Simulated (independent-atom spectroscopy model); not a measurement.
# SrLi₂Ta₂O₇: neutron scattering length density

Material: SrLi₂Ta₂O₇, density 6.73 g/cm³ (from a cell in the Crystallography Open Database). Computed from tabulated neutron scattering lengths and cross sections; absorption goes as the wavelength, and magnetic scattering is left out.

Wavelength 0.5 Å.

* Scattering length density: 4.06 × 10⁻⁶ Å⁻²
* Critical q: 0.0143 Å⁻¹
* Absorption coefficient: 0.359 cm⁻¹
* Incoherent coefficient: 0.0135 cm⁻¹
* N × coherent cross section (no crystal structure): 0.343 cm⁻¹
* 1/e length, absorption and incoherent: 26.8 mm
* X-ray scattering length density at Cu Kα (rₑNΣf₁, Henke): 46.7 × 10⁻⁶ Å⁻²
